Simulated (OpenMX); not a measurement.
# HfN (F-43m) in OpenMX: reference runs

How does HfN come out in PBE? The cell is run as given and disturbed.

Everything below comes from runs of OpenMX 3.8.5. Logs are shortened: lines on timing, memory, paths and dates and some standing lists are left out, and cuts for length are marked.

### Step 1. The crystal as given

It takes space group F-43m (No. 216, cubic). The conventional cell has a = 4.910 Å, b = 4.910 Å, c = 4.910 Å, α = 90.00°, β = 90.00°, γ = 90.00°. Hf (site symmetry -43m) is surrounded by 4 N at 2.13 Å. Around N (site symmetry -43m) lie 4 Hf at 2.13 Å.

The cell comes from a database or a generator and needn't be the stable form of this composition.

### Step 2. Single point, PBE

Contents of HfN.dat:

```
System.CurrrentDirectory             ./
System.Name                          HfN
DATA.PATH                            ./DFT_DATA13
level.of.stdout                      1
level.of.fileout                     0
Species.Number                       2
<Definition.of.Atomic.Species
  Hf  Hf7.0-s3p2d2f1         Hf_PBE13
  N   N6.0-s2p2d1            N_PBE13
Definition.of.Atomic.Species>

Atoms.Number                         2
Atoms.SpeciesAndCoordinates.Unit     FRAC
<Atoms.SpeciesAndCoordinates
    1  Hf    0.0000000000    0.0000000000    0.0000000000   6.000  6.000
    2  N     0.2500000000    0.2500000000    0.2500000000   2.500  2.500
Atoms.SpeciesAndCoordinates>

Atoms.UnitVectors.Unit               Ang
<Atoms.UnitVectors
     0.0000000000    2.4548220000    2.4548220000
     2.4548220000    0.0000000000    2.4548220000
     2.4548220000    2.4548220000    0.0000000000
Atoms.UnitVectors>

scf.XcType                           GGA-PBE
scf.SpinPolarization                 off
scf.ElectronicTemperature            580.226
scf.energycutoff                     400.0
scf.maxIter                          100
scf.EigenvalueSolver                 band
scf.Kgrid                            9 9 9
scf.Mixing.Type                      rmm-diisk
scf.Init.Mixing.Weight               0.05
scf.Min.Mixing.Weight                0.001
scf.Max.Mixing.Weight                0.3
scf.Mixing.History                   25
scf.Mixing.StartPulay                8
scf.criterion                        1.0e-8
scf.stress.tensor                    on
MD.Type                              nomd
```

Potentials or basis: OpenMX 2013 PBE set, Hf7.0-s3p2d2f1, N6.0-s2p2d1, grid cutoff 400 Ry.

Run with:

```console
$ openmx HfN.dat -nt 1 > HfN.std
```

HfN.out:

```text
Required cutoff energy (Ryd) for 3D-grids = 400.0000
      Used cutoff energy (Ryd) for 3D-grids = 421.3659, 421.3659, 421.3659
  Num. of grids of a-, b-, and c-axes = 35, 35, 35

  Num.Grid1.    35
  Num.Grid2.    35
  Num.Grid3.    35

  Cell_Volume =    199.657911197891 (Bohr^3)
  GridVol     =      0.004656744284 (Bohr^3)
  Cell vectors (bohr) of the grid cell (gtv)
    gtv_a =  0.000000000000,  0.132541169450,  0.132541169450
    gtv_b =  0.132541169450,  0.000000000000,  0.132541169450
    gtv_c =  0.132541169450,  0.132541169450,  0.000000000000
    |gtv_a| =  0.187441519408
    |gtv_b| =  0.187441519408
    |gtv_c| =  0.187441519408

***********************************************************

***********************************************************
                  SCF history at MD= 1
***********************************************************

   SCF=   1  NormRD=  1.000000000000  Uele= -16.899159014971
   SCF=   2  NormRD=  2.115365175106  Uele= -16.837644055728
   SCF=   3  NormRD=  2.053180100198  Uele= -16.829162126158
   SCF=   4  NormRD=  1.028846928946  Uele= -16.696682410055
   SCF=   5  NormRD=  0.462236318417  Uele= -16.623399583149
   SCF=   6  NormRD=  0.330360140900  Uele= -16.600438671431
   SCF=   7  NormRD=  0.238489064138  Uele= -16.598881512063
   SCF=   8  NormRD=  0.165970447353  Uele= -16.598871555662
   SCF=   9  NormRD=  0.005617045978  Uele= -16.593494821270
   SCF=  10  NormRD=  0.001242755573  Uele= -16.591104185880
   SCF=  11  NormRD=  0.000862963153  Uele= -16.591051094745
   SCF=  12  NormRD=  0.000053749045  Uele= -16.591209453560
   SCF=  13  NormRD=  0.000011376690  Uele= -16.591171118238
   SCF=  14  NormRD=  0.000001131756  Uele= -16.591176052756
   SCF=  15  NormRD=  0.000000078073  Uele= -16.591176359241
   SCF=  16  NormRD=  0.000000020767  Uele= -16.591176345141
   SCF=  17  NormRD=  0.000000005775  Uele= -16.591176338087

***********************************************************
        Total energy (Hartree) at MD = 1
***********************************************************

  Uele.        -16.591176338087

  Ukin.         22.259865606735
  UH0.        -802.702509048054
  UH1.           0.036726915849
  Una.         -25.144308666951
  Unl.          -1.666118247338
  Uxc0.         -7.275911366755
  Uxc1.         -7.275911366755
  Ucore.       757.731405852861
  Uhub.          0.000000000000
  Ucs.           0.000000000000
  Uzs.           0.000000000000
  Uzo.           0.000000000000
  Uef.           0.000000000000
  UvdW           0.000000000000
  Utot.        -64.036760320409

  Note:
[... 19 lines left out ...]
  (see also PRB 72, 045121(2005) for the energy contributions)

  Chemical potential (Hartree)      -0.167445232214

***********************************************************
           Eigenvalues (Hartree) of SCF KS-eq.
***********************************************************

   Chemical Potential (Hatree) =  -0.16744523221445
   Number of States            =  16.99999999999998
   Eigenvalues
              Up-spin           Down-spin

   kloop=0
   k1=  -0.44444 k2=  -0.44445 k3=  -0.44444

    1   -2.46953335538849  -2.46953335538849
    2   -1.32440867437585  -1.32440867437585
    3   -1.30959300021774  -1.30959300021774
    4   -1.30959298035190  -1.30959298035190
    5   -0.72384193747520  -0.72384193747520
    6   -0.37794045237832  -0.37794045237832
    7   -0.34761732867603  -0.34761732867603
    8   -0.34761730357849  -0.34761730357849
    9   -0.10891277430039  -0.10891277430039
   10   -0.07316536355807  -0.07316536355807
   11   -0.07316466995457  -0.07316466995457
   12   -0.00347712292855  -0.00347712292855
   13    0.03177204767769   0.03177204767769
   14    0.03177268589630   0.03177268589630
   15    0.18173547592402   0.18173547592402
   [... 24 higher levels ...]

   kloop=1
   k1=  -0.44444 k2=  -0.44445 k3=  -0.33333

    1   -2.46954415921800  -2.46954415921800
    2   -1.32310594676507  -1.32310594676507
    3   -1.31051848264875  -1.31051848264875
    4   -1.31005987401491  -1.31005987401491
    5   -0.72302525617027  -0.72302525617027
    6   -0.38207636132499  -0.38207636132499
    7   -0.34920754835718  -0.34920754835718
    8   -0.34260682021474  -0.34260682021474
    9   -0.12715054153694  -0.12715054153694
   10   -0.09221970642249  -0.09221970642249
   11   -0.06288979961563  -0.06288979961563
   12    0.02237654266758   0.02237654266758
   13    0.03024242721467   0.03024242721467
   14    0.06809986363688   0.06809986363688
   15    0.17624243859672   0.17624243859672
   [... 24 higher levels ...]

   [... 362 further k-points ...]

   kloop=364
   k1=   0.00000 k2=  -0.00000 k3=   0.00000

    1   -2.47028830953482  -2.47028830953482
    2   -1.30728746821483  -1.30728746821483
    3   -1.30725470470684  -1.30725470470684
    4   -1.30725469013030  -1.30725469013030
    5   -0.76265302374652  -0.76265302374652
    6   -0.36943670506728  -0.36943670506728
    7   -0.36910310936346  -0.36910310936346
    8   -0.36910310066138  -0.36910310066138
    9   -0.19351923098324  -0.19351923098324
   10   -0.08649666188480  -0.08649666188480
   11   -0.08649665046056  -0.08649665046056
   12    0.07319617946221   0.07319617946221
   13    0.07380633985820   0.07380633985820
   14    0.07380634726450   0.07380634726450
   15    0.33821100966071   0.33821100966071
   [... 24 higher levels ...]

***********************************************************
                   Mulliken populations
***********************************************************

  Total spin moment (muB)   0.000000000

                    Up spin      Down spin     Sum           Diff
      1   Hf      5.686168595  5.686168595  11.372337190   0.000000000
      2    N      2.813831405  2.813831405   5.627662810   0.000000000

 Sum of MulP: up   =     8.50000 down          =     8.50000
              total=    17.00000 ideal(neutral)=    17.00000

  Decomposed Mulliken populations

    1   Hf          Up spin      Down spin     Sum           Diff
            multiple
  s           0    0.999355426  0.999355426   1.998710852   0.000000000
   sum over m      0.999355426  0.999355426   1.998710852   0.000000000
  s           1    0.186610133  0.186610133   0.373220266   0.000000000
   sum over m      0.186610133  0.186610133   0.373220266   0.000000000
  s           2    0.020277672  0.020277672   0.040555343   0.000000000
   sum over m      0.020277672  0.020277672   0.040555343   0.000000000
   sum over m+mul  1.206243231  1.206243231   2.412486461   0.000000000
  px          0    0.995274239  0.995274239   1.990548477   0.000000000
  py          0    0.995274237  0.995274237   1.990548474   0.000000000
  pz          0    0.995274260  0.995274260   1.990548520   0.000000000
   sum over m      2.985822736  2.985822736   5.971645472   0.000000000
  px          1    0.091027880  0.091027880   0.182055760   0.000000000
  py          1    0.091027586  0.091027586   0.182055173   0.000000000
  pz          1    0.091027651  0.091027651   0.182055301   0.000000000
   sum over m      0.273083117  0.273083117   0.546166234   0.000000000
   sum over m+mul  3.258905853  3.258905853   6.517811705   0.000000000
  d3z^2-r^2   0    0.146153007  0.146153007   0.292306014   0.000000000
  dx^2-y^2    0    0.146153356  0.146153356   0.292306711   0.000000000
  dxy         0    0.272403315  0.272403315   0.544806630   0.000000000
  dxz         0    0.272403291  0.272403291   0.544806583   0.000000000
  dyz         0    0.272403961  0.272403961   0.544807922   0.000000000
   sum over m      1.109516930  1.109516930   2.219033859   0.000000000
  d3z^2-r^2   1   -0.010825036 -0.010825036  -0.021650073   0.000000000
  dx^2-y^2    1   -0.010825081 -0.010825081  -0.021650163   0.000000000
  dxy         1   -0.002038824 -0.002038824  -0.004077648   0.000000000
  dxz         1   -0.002038820 -0.002038820  -0.004077640   0.000000000
  dyz         1   -0.002038857 -0.002038857  -0.004077715   0.000000000
   sum over m     -0.027766619 -0.027766619  -0.055533239   0.000000000
   sum over m+mul  1.081750310  1.081750310   2.163500621   0.000000000
  f5z^2-3r^2  0    0.015552481  0.015552481   0.031104962   0.000000000
  f5xz^2-xr^2 0    0.020474187  0.020474187   0.040948374   0.000000000
  f5yz^2-yr^2 0    0.020474190  0.020474190   0.040948380   0.000000000
  fzx^2-zy^2  0    0.023427211  0.023427211   0.046854421   0.000000000
  fxyz        0    0.022329996  0.022329996   0.044659992   0.000000000
  fx^3-3*xy^2 0    0.018505581  0.018505581   0.037011162   0.000000000
  f3yx^2-y^3  0    0.018505555  0.018505555   0.037011111   0.000000000
   sum over m      0.139269201  0.139269201   0.278538402   0.000000000
   sum over m+mul  0.139269201  0.139269201   0.278538402   0.000000000

    2    N          Up spin      Down spin     Sum           Diff
            multiple
  s           0    0.819579988  0.819579988   1.639159975   0.000000000
   sum over m      0.819579988  0.819579988   1.639159975   0.000000000
  s           1    0.004640390  0.004640390   0.009280780   0.000000000
   sum over m      0.004640390  0.004640390   0.009280780   0.000000000
   sum over m+mul  0.824220378  0.824220378   1.648440756   0.000000000
  px          0    0.654902988  0.654902988   1.309805977   0.000000000
  py          0    0.654903301  0.654903301   1.309806602   0.000000000
  pz          0    0.654903289  0.654903289   1.309806578   0.000000000
   sum over m      1.964709578  1.964709578   3.929419156   0.000000000
  px          1    0.000681358  0.000681358   0.001362716   0.000000000
  py          1    0.000681361  0.000681361   0.001362721   0.000000000
  pz          1    0.000681357  0.000681357   0.001362714   0.000000000
   sum over m      0.002044076  0.002044076   0.004088151   0.000000000
   sum over m+mul  1.966753654  1.966753654   3.933507307   0.000000000
  d3z^2-r^2   0    0.005867730  0.005867730   0.011735460   0.000000000
  dx^2-y^2    0    0.005867746  0.005867746   0.011735492   0.000000000
  dxy         0    0.003707297  0.003707297   0.007414593   0.000000000
  dxz         0    0.003707301  0.003707301   0.007414602   0.000000000
  dyz         0    0.003707300  0.003707300   0.007414600   0.000000000
   sum over m      0.022857374  0.022857374   0.045714747   0.000000000
   sum over m+mul  0.022857374  0.022857374   0.045714747   0.000000000

***********************************************************
       xyz-coordinates (Ang) and forces (Hartree/Bohr)
***********************************************************

<coordinates.forces
  2
    1    Hf     0.00000   0.00000   0.00000  -0.000261708417 -0.000262036717 -0.000261919403
    2     N     1.22741   1.22741   1.22741   0.000264814517  0.000265142911  0.000265025545
coordinates.forces>

***********************************************************
       Fractional coordinates of the final structure
***********************************************************

     1     Hf     0.00000000000000   0.00000000000000   0.00000000000000
     2      N     0.25000000000000   0.25000000000000   0.25000000000000
```

It took 2.7 min on 1 thread of Intel Xeon Platinum 8488C (Sapphire Rapids), shared host; peak memory 0.66 GiB.

Results:

* Free energy: -1742.5348 eV
* Pressure: 1.0 GPa
* Band gap on the k mesh: none (metal or under the smearing width)
* Mulliken charges: Hf +0.63; N -0.63 e

Caveat: Mulliken charges move with the basis; the basis of atomic orbitals isn't converged, which shifts pressures, moduli and gaps. Spin-orbit coupling is left out, which matters for the levels of Hf.

(Part 1 of 2 ends here.)
